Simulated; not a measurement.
# SnPbS2 (010): surface energy and levels

Aim: for SnPbS2, compute energy, relaxation and work function or band edges of the (010) face.

Program: an electronic-structure code. Level of theory: DFT PBEsol, scalar-relativistic, plane waves, PAW. These are calculated values, not measurements.

2 further runs of the same task are left out: 2 set aside as unsound or not needed.

### Step 1. The structure to begin with

Symmetry: Pmc2_1, No. 26, orthorhombic system. Conventional cell: a = 4.064 Å, b = 4.223 Å, c = 11.351 Å, α = 90.00°, β = 90.00°, γ = 90.00°. Around Sn (site symmetry m) lie 3 S at 2.56 to 2.67 Å. Pb (site symmetry m) has 5 S at 2.81 to 3.12 Å as nearest neighbours. S (site symmetry m) is surrounded by 2 Sn at 2.67 Å and 1 Pb at 2.81 Å. S (site symmetry m) is surrounded by 1 Sn at 2.56 Å and 4 Pb at 2.81 to 3.12 Å.

Coordinates:

```cif
data_structure
_symmetry_space_group_name_H-M 'Pmc2_1'
_symmetry_Int_Tables_number 26
_cell_length_a 4.0636
_cell_length_b 4.2231
_cell_length_c 11.3515
_cell_angle_alpha 90.000
_cell_angle_beta 90.000
_cell_angle_gamma 90.000
_cell_volume 194.80
loop_
_atom_site_label
_atom_site_type_symbol
_atom_site_symmetry_multiplicity
_atom_site_Wyckoff_symbol
_atom_site_fract_x
_atom_site_fract_y
_atom_site_fract_z
_atom_site_occupancy
Sn1 Sn 2 b 0.50000 0.36812 0.37494 1
Pb1 Pb 2 a 0.00000 0.14704 0.61440 1
S1 S 2 a 0.00000 0.22295 0.86010 1
S2 S 2 b 0.50000 0.30197 0.15057 1
```

It goes back to an entry of the Materials Project, which need not be the stable form.

It is the result of an earlier relaxation at this level (volume 24.35 Å³/atom; gap on the mesh: 0.76 eV).

### Step 2. Band edges and mean potential of the bulk

input.yaml reads:

```yaml
crystal:
  lattice:
    - [4.0635940362, 0.0, 0.0]
    - [0.0, 4.2230544224, 0.0]
    - [0.0, 0.0, 11.3514699573]
  atoms:
    - { symbol: Sn, position: [0.5, 0.3681223144, 0.3749405765] }
    - { symbol: Sn, position: [0.5, 0.6318776856, 0.8749405765] }
    - { symbol: Pb, position: [0.0, 0.1470444768, 0.6143968801] }
    - { symbol: Pb, position: [0.0, 0.8529555232, 0.1143968801] }
    - { symbol: S, position: [0.0, 0.2229512453, 0.8600970332] }
    - { symbol: S, position: [0.0, 0.7770487547, 0.3600970332] }
    - { symbol: S, position: [0.5, 0.3019693086, 0.1505665101] }
    - { symbol: S, position: [0.5, 0.6980306914, 0.6505665101] }
basis:
  ecutwfc: 420
kpoints:
  mp_grid: { grid: [8, 6, 4] }
  band_path: { path: [VBM, CBM], npoints: 2 }
hamiltonian:
  xc: pbesol
scf:
  occupations: { method: gaussian, width: 0.02 }
output:
  forces: true
  stress: true
  eigenvalues: true
```

Command:

```sh
$ dft run input.yaml --threads 2 --pin off --max-ram 5120MiB --backend cpu --events-out ev --progress --plain --runs-dir out
```

What it wrote, cut to the lines that bear on the results:

```text
[...]
SCF converged after 7 iterations
Free energy (F): -38953.066337 eV
[...]
E sigma→0 (E₀):  -38953.066337 eV
Fermi energy:    8.876460 eV
[...]
--- Forces (eV/Å), atoms counted from 1 ---
  atom   1  Sn     0.00000000    -0.00074740    -0.00408101
  atom   2  Sn     0.00000000     0.00074740    -0.00408101
  atom   3  Pb     0.00000000    -0.00018656     0.00263302
  atom   4  Pb     0.00000000     0.00018656     0.00263302
  atom   5  S      0.00000000    -0.00408051    -0.00242821
  atom   6  S      0.00000000     0.00408051    -0.00242821
  atom   7  S      0.00000000    -0.00091844     0.00384783
  atom   8  S      0.00000000     0.00091844     0.00384783
[...]
--- Stress (GPa, compression-positive) ---
        0.004643      -0.000000       0.000000
       -0.000000      -0.010034       0.000000
        0.000000       0.000000      -0.034100
  P = ⅓ Tr σ = -0.0132 GPa (-0.132 kbar)
--- Band table (eV; the first three rows and the last of 60) ---
[...]
```

It took 2.6 min on 2 threads of Intel Xeon at 2.50GHz (Skylake/Cascade Lake), shared host; peak memory 0.71 GiB.

It gives the reference energy and the valence top over the mean potential, needed to line up the bands later. Its energy with the smearing taken to zero: -4869.1333 eV/atom.

### Step 3. Cutting the (010) slab

Miller indices refer to the conventional cell of the relaxed bulk, Pmc2_1 (No. 26): a = 4.064 Å, b = 4.223 Å, c = 11.351 Å, α = 90.00°, β = 90.00°, γ = 90.00°.

The slab is a (010) slab, 11.4 Å thick as cut, with 15 Å of vacuum; its outer planes are Pb (top) and Pb (bottom).

The slab as cut. Layers, bottom to top:

```csv
plane,atoms per cell,height over the lowest (Å)
1,SnPbS2,0.00
2,SnPbS2,2.03
3,SnPbS2,4.22
4,SnPbS2,6.25
5,SnPbS2,8.45
6,SnPbS2,10.47
```

### Step 4. The slab as cut, atoms at the bulk's places

The cell repeats along c, and a dipole correction in the vacuum removes the field between the copies.

input.yaml reads:

```yaml
crystal:
  lattice:
    - [4.0635940362, 0.0, 0.0]
    - [0.0, 11.3514699573, 0.0]
    - [0.0, 0.0, 26.4272096111]
  atoms:
    - { symbol: Pb, position: [0.0, 0.6143968801, 0.2837984074] }
    - { symbol: S, position: [0.0, 0.8600970332, 0.2959282697] }
    - { symbol: S, position: [0.5, 0.1505665101, 0.3085553154] }
    - { symbol: Sn, position: [0.5, 0.3749405765, 0.3191265315] }
    - { symbol: Sn, position: [0.5, 0.8749405765, 0.3612745033] }
    - { symbol: S, position: [0.5, 0.6505665101, 0.3718457194] }
    - { symbol: S, position: [0.0, 0.3600970332, 0.3844727651] }
    - { symbol: Pb, position: [0.0, 0.1143968801, 0.3966026274] }
    - { symbol: Pb, position: [0.0, 0.6143968801, 0.44359789] }
    - { symbol: S, position: [0.0, 0.8600970332, 0.4557277523] }
    - { symbol: S, position: [0.5, 0.1505665101, 0.468354798] }
    - { symbol: Sn, position: [0.5, 0.3749405765, 0.4789260141] }
    - { symbol: Sn, position: [0.5, 0.8749405765, 0.5210739859] }
    - { symbol: S, position: [0.5, 0.6505665101, 0.531645202] }
    - { symbol: S, position: [0.0, 0.3600970332, 0.5442722477] }
    - { symbol: Pb, position: [0.0, 0.1143968801, 0.55640211] }
    - { symbol: Pb, position: [0.0, 0.6143968801, 0.6033973726] }
    - { symbol: S, position: [0.0, 0.8600970332, 0.6155272349] }
    - { symbol: S, position: [0.5, 0.1505665101, 0.6281542806] }
    - { symbol: Sn, position: [0.5, 0.3749405765, 0.6387254967] }
    - { symbol: Sn, position: [0.5, 0.8749405765, 0.6808734685] }
    - { symbol: S, position: [0.5, 0.6505665101, 0.6914446846] }
    - { symbol: S, position: [0.0, 0.3600970332, 0.7040717303] }
    - { symbol: Pb, position: [0.0, 0.1143968801, 0.7162015926] }
basis:
  ecutwfc: 420
kpoints:
  mp_grid: { grid: [7, 3, 1] }
hamiltonian:
  xc: pbesol
scf:
  occupations: { method: gaussian, width: 0.05 }
output:
  forces: true
  stress: true
  eigenvalues: true
  write_density: true
  write_potential: true
  elf: true
  volumetric_format: npy
efield:
  axis: 3
  dipole_correction: true
```

Command:

```sh
$ dft run input.yaml --threads 2 --pin off --max-ram 5120MiB --backend cpu --events-out ev --progress --plain --runs-dir out
```

What it wrote:

```text
Warning: RAYON_NUM_THREADS=2 ignored (pool sized by the plan → 2); use --threads N
Engine: dft, x86_64-unknown-linux-gnu
Pseudopotentials: kind: paw
Pseudopotential: Pb, paw, valence charge 14, recommended cutoff 420 eV (normal), Pb.paw
Pseudopotential: S, paw, valence charge 6, recommended cutoff 420 eV (normal), S.paw
Pseudopotential: Sn, paw, valence charge 14, recommended cutoff 420 eV (normal), Sn.paw
Functional definition: PBEsol
  exchange = pbesol_x
  correlation = pbesol_c
Crystal: 24 atoms, lattice volume = 1219.028 Å³
Basis set: ecut = 420 eV, 23777 PW (Γ), exchange–correlation on 60×160×360 points (8 copies of the dense FFT grid, shifted against one another)
Bands: 144, of which v1, the nominal top of the filled ones, is band 120 counted from 1 (119 counted from 0)
Symmetry: 2 space group operations
k-points: 8 of 21 (time reversal used)
Non-local potential: Pb, projectors of the file, l = 0: 2, l = 1: 2, l = 2: 2, l = 3: 2
Non-local potential: S, projectors of the file, l = 0: 2, l = 1: 2, l = 2: 2
Non-local potential: Sn, projectors of the file, l = 0: 2, l = 1: 2, l = 2: 2, l = 3: 2
PAW form: soft (Blöchl's): semilocal exchange-correlation on the pseudo side does not see the compensation charge
PAW frozen core: Pb, regenerated for the run's functional, and the local potential with it (the file was generated under x = pbe(κ = 0.804, μ = 0.2195149727645171), c = pbe(β = 0.06672455060314922))
PAW frozen core: S, regenerated for the run's functional, and the local potential with it (the file was generated under x = pbe(κ = 0.804, μ = 0.2195149727645171), c = pbe(β = 0.06672455060314922))
PAW frozen core: Sn, regenerated for the run's functional, and the local potential with it (the file was generated under x = pbe(κ = 0.804, μ = 0.2195149727645171), c = pbe(β = 0.06672455060314922))
PAW one-centre angular grid: Pb, 590 points (default); XC on 64 Gauss nodes
PAW one-centre angular grid: S, 110 points (default); XC on 64 Gauss nodes
PAW one-centre angular grid: Sn, 590 points (default); XC on 64 Gauss nodes
Initial density: superposition of atomic densities (neutral atoms: chi_scale 0, normalization atom), corrected by the library's trained network
Initial wavefunctions: pseudopotential atomic-orbital guess
Functional: x = pbesol(κ = 0.804, μ = 0.12345679012345678), c = pbesol(β = 0.046)
SCF iter   1: F=—  HF=-116854.547691 eV  |F-HF|=—  |Δ(HF+E_count)|=         —  Δρ=3.27e-3  dr2=6.37e-1  ethr=1.77e-3  p=0.000 e·Å  D=6.19e-14 V/Å  ΔV_dip=-0.00 eV  dr2_dipole=9.00e-8  V_vac-E_F(+/−)=4.61/4.61 eV  ⟨swp⟩=6.5  Hψ=4787  notcnv=0  defer=38
efield: sawtooth ramp at fractional position 0.9500 (placed from the atoms, in the widest stretch of the axis that holds none; the zero of the levels goes with the place), width 0.1000; the density the first Hamiltonian is built on has a dipole p = 0.000 e·Å; the dipole correction subtracts the counter field D = 6.19e-14 V/Å, which shifts the + side's vacuum level by -0.00 eV against the − side's; the planar-averaged density in the ramp window peaks in size at 2.3e-5 e/Å³
preconditioner: auto → Resta (q_TF=auto, 2.081 Å⁻¹)  ε∞=2.3  [insulator: Δε(μ)=0.230 eV  Ē_g=14.717 eV  σ=0.050 eV  W_gap=1.00  n_scr=196 (ndim 8)  ℏωp=16.5 eV  f_vac=0.472  D(μ)=0.02/eV (n_scr^D=0)  ε∞_Penn≈2.3  vacuum switching on, ρ_ref=1.6e-2 e/Å³]
SCF iter   2: F=—  HF=-116854.521602 eV  |F-HF|=—  |Δ(HF+E_count)|=   2.61e-2  Δρ=3.21e-3  dr2=1.27e0  ethr=2.65e-4  p=-0.000 e·Å  D=-3.60e-5 V/Å  ΔV_dip=0.00 eV  dr2_dipole=6.00e-5  V_vac-E_F(+/−)=4.33/4.33 eV  ⟨swp⟩=3.0  Hψ=1673  notcnv=0  defer=144
preconditioner: auto → LDOS  [metal: Δε(μ)=0.034 eV  Ē_g=14.688 eV  σ=0.050 eV  W_gap=0.34  n_scr=196 (ndim 8)  ℏωp=16.5 eV  f_vac=0.472  D(μ)=15.32/eV (n_scr^D=52)  β→1.0]
SCF iter   3: F=—  HF=-116854.434908 eV  |F-HF|=—  |Δ(HF+E_count)|=   8.67e-2  Δρ=8.41e-4  dr2=3.42e-2  ethr=2.65e-4  p=-0.000 e·Å  D=-6.09e-6 V/Å  ΔV_dip=0.00 eV  dr2_dipole=1.05e-7  V_vac-E_F(+/−)=4.49/4.49 eV  ⟨swp⟩=3.0  Hψ=1323  notcnv=0  defer=144
SCF iter   4: F=—  HF=-116854.433391 eV  |F-HF|=—  |Δ(HF+E_count)|=   1.52e-3  Δρ=3.57e-4  dr2=6.05e-3  ethr=1.43e-5  p=-0.000 e·Å  D=-5.34e-6 V/Å  ΔV_dip=0.00 eV  dr2_dipole=6.80e-8  V_vac-E_F(+/−)=4.47/4.47 eV  ⟨swp⟩=2.0  Hψ=1393  notcnv=0  defer=144
SCF iter   5: F=—  HF=-116854.433076 eV  |F-HF|=—  |Δ(HF+E_count)|=   3.15e-4  Δρ=1.19e-4  dr2=4.45e-4  ethr=2.52e-6  p=-0.000 e·Å  D=-2.27e-6 V/Å  ΔV_dip=0.00 eV  dr2_dipole=2.22e-8  V_vac-E_F(+/−)=4.45/4.45 eV  ⟨swp⟩=2.0  Hψ=1402  notcnv=0  defer=144
SCF iter   6: F=—  HF=-116854.433182 eV  |F-HF|=—  |Δ(HF+E_count)|=   1.06e-4  Δρ=4.54e-5  dr2=6.86e-5  ethr=1.85e-7  p=-0.000 e·Å  D=-2.35e-6 V/Å  ΔV_dip=0.00 eV  dr2_dipole=1.08e-8  V_vac-E_F(+/−)=4.45/4.45 eV  ⟨swp⟩=2.0  Hψ=1431  notcnv=0  defer=144
SCF iter   7: F=—  HF=-116854.433378 eV  |F-HF|=—  |Δ(HF+E_count)|=   1.97e-4  Δρ=1.93e-5  dr2=1.13e-5  ethr=2.86e-8  p=-0.000 e·Å  D=-1.03e-6 V/Å  ΔV_dip=0.00 eV  dr2_dipole=3.33e-9  V_vac-E_F(+/−)=4.45/4.45 eV  ⟨swp⟩=2.0  Hψ=1676  notcnv=0  defer=144
SCF iter   8: F=—  HF=-116854.433385 eV  |F-HF|=—  |Δ(HF+E_count)|=   6.19e-6  Δρ=9.15e-6  dr2=3.73e-6  ethr=4.71e-9  p=-0.000 e·Å  D=-7.49e-7 V/Å  ΔV_dip=0.00 eV  dr2_dipole=1.22e-9  V_vac-E_F(+/−)=4.45/4.45 eV  ⟨swp⟩=2.0  Hψ=1419  notcnv=0  defer=144
SCF iter   9: F=—  HF=-116854.433385 eV  |F-HF|=—  |Δ(HF+E_count)|=   3.68e-7  Δρ=3.09e-6  dr2=3.24e-7  ethr=1.55e-9  p=-0.000 e·Å  D=-3.73e-7 V/Å  ΔV_dip=0.00 eV  dr2_dipole=3.69e-10  V_vac-E_F(+/−)=4.45/4.45 eV  ⟨swp⟩=2.0  Hψ=1364  notcnv=0  defer=144
SCF iter  10: F=-116854.433385 eV  HF=-116854.433385 eV  |F-HF|=5.97e-9  |Δ(HF+E_count)|=   2.14e-7  Δρ=1.34e-6  dr2=5.77e-8  ethr=4.17e-11  p=-0.000 e·Å  D=-1.95e-7 V/Å  ΔV_dip=0.00 eV  dr2_dipole=9.54e-11  V_vac-E_F(+/−)=4.45/4.45 eV  ⟨swp⟩=20.9  Hψ=11009  notcnv=0
SCF 1 converged in 10 iterations: F = -116854.433385 eV  dr2 = 5.77e-8
WARN: The output density's exchange-correlation potential varies sharply where the density is thin. Do not read a vacuum level from v_tot or v_xc, or from such a field of the output density. On a cell that repeats whose density bears no net charge and no dipole along the vacuum's axis use v_es (v_loc + v_h of the components); under efield.dipole_correction with no amplitude use v_es + v_field, which holds any external_charges[].barrier, or the levels of the report's work_function block, which leave it out; under a non-zero efield.amplitude the vacuum is tilted and has no level; on a cell that repeats and bears such a dipole with no correction it is tilted too, and efield.dipole_correction with no amplitude gives each side of its ramp a level where efield: is served; in a cell that repeats whose density bears a net charge (total_charge, or a fill off its count) it is curved and has none; of a slab under crystal.periodic whose density bears no net charge use v_es, which has a level on each side, short of where the two are joined; of another it falls or rises all the way out and has none; of a slab beside external_charges read slab_vacuum_level instead, which it has where they leave it neutral. The grid or the basis barely resolves most such structure, and the values can differ between equally converged runs; as a rule a tighter scf.convergence.dr2_threshold does not remove it. Where the density itself ripples (under the LDA too) a higher basis.ecutwfc lessens it. The files hold the spikes' plane waves up to the density's cutoff. Files: v_tot_of_output_density and the like, and their columns of v_z.tsv (output.write_potential); v_xc_of_output_density and the like, and their columns of v_comp_z.tsv (output.write_potential_components). Measured: with its Gaussian average of σ = 0.25 Å subtracted twice, the exchange-correlation potential is over 0.1 eV at 2 of the grid points where the equally averaged density (valence and model cores) is under 1e-3 e/Å³, and 0.130 eV at the most among them, at an averaged density of 4.6e-9 e/Å³. See output.write_potential in the manual, Limitations
SCF converged after 10 iterations
Free energy (F): -116854.433385 eV
Harris-Foulkes:  -116854.433385 eV  (|F-HF|=5.97e-9)
Internal energy: -116854.429456 eV  (E = F + TS)
E sigma→0 (E₀):  -116854.431421 eV
Entropy (-TS):   -0.003929 eV (-0.164 meV/atom)
Fermi energy:    1.735512 eV
Dipole field:    D = 0.000005 V/Å  (p = 0.000035 e·Å, saw-weighted, corrected)
Work function:   Φ+ = 4.4506 eV   Φ− = 4.4508 eV
Levels:          The Fermi level and band energies are counted from a zero that moves with the ramp; work functions are not
--- Per-component energies (eV) ---
  E_band       = -2510.412381
  E_kinetic    = 4104.308951
  E_local      = -150325.535000  (includes V_loc(G=0)·N_el)
  E_nonlocal   = 2274.434485
  E_hartree    = 74010.937986
  E_xc         = -4736.366789
  E_vxc        = -2415.408902  (∫ρ·V_xc dr)
  E_paw        = -92916.895100  (= ΣΔE_a)
  E_vpaw       = -4170.061360  (= ΣTr[D̂ρ^β])
  E_aug_tail   = 0.000295  (compensation charges beyond the density's cutoff)
  E_efield     = 0.000000  (sawtooth field / dipole correction)
  E_vefield    = 0.000000  (∫n·V_field dr)
  E_ewald      = 50731.860587
  E_core_change = 2.825130  (= ΣΔE_core)
  E_smearing   = -0.003929  (= −TS)
  E_closure    = -0.000000  (closes the sum)
  Σ components = -116854.433385   (vs F -116854.433385, Δ=0.00e0)
--- Forces (eV/Å), atoms counted from 1 ---
  atom   1  Pb     0.00000000     0.96028907     1.13936051
  atom   2  S      0.00000000    -0.85771201     0.03885408
  atom   3  S      0.00000000     1.04641337     0.58951127
  atom   4  Sn     0.00000000    -1.69874520     0.34015195
  atom   5  Sn     0.00000000     0.57864866    -0.50463683
  atom   6  S      0.00000000    -0.58485017    -0.80417440
  atom   7  S      0.00000000     0.71391129    -0.12713483
  atom   8  Pb     0.00000000    -0.10669483    -1.26315537
  atom   9  Pb     0.00000000    -0.06056220     0.51307844
  atom  10  S      0.00000000     0.02017389    -0.03654250
  atom  11  S      0.00000000     0.22895216     0.49308305
  atom  12  Sn     0.00000000    -0.23981802     0.05820622
  atom  13  Sn     0.00000000    -0.23981989    -0.05820319
  atom  14  S      0.00000000     0.22895399    -0.49308710
  atom  15  S      0.00000000     0.02017310     0.03654011
  atom  16  Pb     0.00000000    -0.06056236    -0.51307415
  atom  17  Pb     0.00000000    -0.10669425     1.26315994
  atom  18  S      0.00000000     0.71391241     0.12713187
  atom  19  S      0.00000000    -0.58485070     0.80417064
  atom  20  Sn     0.00000000     0.57864958     0.50463852
  atom  21  Sn     0.00000000    -1.69874616    -0.34015084
  atom  22  S      0.00000000     1.04641285    -0.58951320
  atom  23  S      0.00000000    -0.85771162    -0.03885513
  atom  24  Pb     0.00000000     0.96028785    -1.13935995
  max |Σ_I F_I| component: 1.08e-5 eV/Å
--- Stress (GPa, compression-positive) ---
       -0.777673       0.000000       0.000000
        0.000000      -1.411945      -0.000001
        0.000000      -0.000001      -1.074015
  P = ⅓ Tr σ = -1.0879 GPa (-10.879 kbar)
--- Band table (eV; the first three rows and the last of 8) ---
  k-point 0: bands = ["-19.5960", "-19.5960", "-19.5934", "-19.5934", "-19.5012", "-19.5012", "-19.4960", "-19.4951", "-19.4896", "-19.4896", "-19.4806", "-19.4806", "-19.4646", "-19.4643", "-19.4624", "-19.4613", "-19.4316", "-19.4316", "-19.4237", "-19.4236", "-19.3653", "-19.3653", "-19.3343", "-19.3343", "-19.3228", "-19.3228", "-19.2999", "-19.2999", "-19.2928", "-19.2928", "-16.0745", "-16.0745", "-16.0430", "-16.0430", "-15.9528", "-15.9528", "-15.9325", "-15.9325", "-15.9091", "-15.9091", "-15.1679", "-15.1666", "-15.1293", "-15.1292", "-15.1205", "-15.1198", "-15.0869", "-15.0862", "-15.0731", "-15.0724", "-14.6205", "-14.6194", "-14.5335", "-14.5335", "-14.5254", "-14.5247", "-14.4920", "-14.4920", "-14.4808", "-14.4808", "-12.0306", "-11.8238", "-11.4726", "-11.3774", "-11.0725", "-10.8532", "-10.7386", "-10.4388", "-10.3831", "-10.2229", "-9.2414", "-9.2254", "-7.5482", "-7.4090", "-6.7784", "-6.6113", "-5.9010", "-5.6021", "-5.1082", "-5.0825", "-4.5182", "-4.3540", "-3.8722", "-3.6925", "-3.1388", "-2.8710", "-2.2851", "-1.7180", "-1.5274", "-1.4827", "-1.3937", "-1.2797", "-1.2204", "-0.9327", "-0.9091", "-0.8829", "-0.8228", "-0.6504", "-0.6356", "-0.5800", "-0.4484", "-0.2717", "-0.2142", "-0.1653", "-0.0383", "-0.0325", "0.0171", "0.2331", "0.5411", "0.7058", "0.7313", "0.8468", "0.9366", "1.0410", "1.1416", "1.2405", "1.4310", "1.4426", "1.6028", "1.6168", "2.3407", "2.4314", "2.6169", "3.0299", "3.0939", "3.1275", "3.3274", "3.4345", "3.5029", "3.6885", "3.8010", "4.2397", "4.2519", "4.4026", "4.6433", "4.7351", "4.9739", "4.9766", "5.1080", "5.2335", "5.2837", "5.4179", "5.7314", "5.7953"]
[... 3 lines left out ...]
```

Run time: 3.1 min. Hardware: 2 threads of Intel Xeon at 2.50GHz (Skylake/Cascade Lake), shared host; peak memory 2.6 GiB.

This gives work function 4.45 eV; gap on the mesh 0.09 eV, too small against the smearing to count.

Plane-averaged electrostatic potential energy of an electron across the slab, counted from the Fermi level:

(z (Å), V (eV)): (1.76, 4.45), (2.35, 4.45), (2.64, 4.45), (3.23, 4.45), (3.52, 4.45), (4.11, 4.45), (4.70, 4.44), (4.99, 4.44), (5.58, 4.38), (5.87, 4.28), (6.46, 3.55), (7.05, 0.26), (7.34, -1.91), (7.93, -4.99), (8.22, -3.63), (8.81, -1.11), (9.10, -1.10), (9.69, -3.27), (10.28, -5.14), (10.57, -3.48), (11.16, -2.18), (11.45, -2.60), (12.04, -5.44), (12.63, -2.52), (12.92, -1.38), (13.51, -1.38), (13.80, -2.52), (14.39, -5.44), (14.98, -2.60), (15.27, -2.18), (15.86, -3.48), (16.15, -5.14), (16.74, -3.27), (17.32, -1.10), (17.62, -1.11), (18.21, -3.63), (18.50, -4.99), (19.09, -1.91), (19.38, 0.26), (19.97, 3.55), (20.55, 4.28), (20.85, 4.38), (21.44, 4.44), (21.73, 4.44), (22.32, 4.45), (22.90, 4.45), (23.20, 4.45), (23.78, 4.45), (24.08, 4.45), (24.67, 4.45)

Density in a lattice plane of the grid's cell (edges 11.35 and 26.43 Å, at 0.000 of the third edge), which holds Pb and S.

Values in e/Å³, 12 rows by 6 columns:
```
0.00 0.00 0.00 0.00 0.00 0.00
0.00 0.00 0.00 0.00 0.00 0.00
0.09 0.51 0.22 0.01 0.01 0.00
0.05 0.12 0.48 0.04 0.06 0.17
0.15 0.93 0.41 0.18 1.57 0.65
0.05 0.08 0.29 0.05 0.08 0.29
0.17 1.62 0.66 0.15 0.91 0.40
0.04 0.06 0.17 0.05 0.12 0.48
0.01 0.01 0.00 0.09 0.50 0.22
0.00 0.00 0.00 0.00 0.00 0.00
0.00 0.00 0.00 0.00 0.00 0.00
0.00 0.00 0.00 0.00 0.00 0.00
```
Columns run along the first of these edges and rows up along the second, over one cell in 6 and 12 even steps from the bottom left corner. Atoms in the plane (fractional): Pb at (0.61, 0.28), S at (0.86, 0.30), S at (0.36, 0.38), Pb at (0.11, 0.40), Pb at (0.61, 0.44), S at (0.86, 0.46), S at (0.36, 0.54), Pb at (0.11, 0.56), Pb at (0.61, 0.60), S at (0.86, 0.62), S at (0.36, 0.70), Pb at (0.11, 0.72).

ELF in the same plane.

Values, 12 rows by 6 columns:
```
0.00 0.00 0.00 0.00 0.00 0.00
0.00 0.00 0.00 0.00 0.00 0.00
0.48 0.42 0.80 0.16 0.01 0.01
0.06 0.15 0.77 0.05 0.07 0.46
0.17 0.39 0.80 0.23 0.39 0.85
0.05 0.11 0.65 0.05 0.11 0.65
0.23 0.38 0.85 0.18 0.40 0.80
0.04 0.07 0.46 0.06 0.15 0.77
0.14 0.01 0.01 0.47 0.42 0.80
0.00 0.00 0.00 0.00 0.00 0.00
0.00 0.00 0.00 0.00 0.00 0.00
0.00 0.00 0.00 0.00 0.00 0.00
```
Columns run along the first of these edges and rows up along the second, over one cell in 6 and 12 even steps from the bottom left corner. Atoms in the plane (fractional): Pb at (0.61, 0.28), S at (0.86, 0.30), S at (0.36, 0.38), Pb at (0.11, 0.40), Pb at (0.61, 0.44), S at (0.86, 0.46), S at (0.36, 0.54), Pb at (0.11, 0.56), Pb at (0.61, 0.60), S at (0.86, 0.62), S at (0.36, 0.70), Pb at (0.11, 0.72).

Both are smooth fields of the valence electrons: close to the nuclei they are not physical.

Outside the cores ELF peaks at 0.93 beside S, off the lines to its neighbours, 0.8 Å from S; 0.90 in the shell around S, 0.8 Å from S; 0.89 on the S–Pb line, 0.9 Å from S.

(Continued in part 2 of 2.)
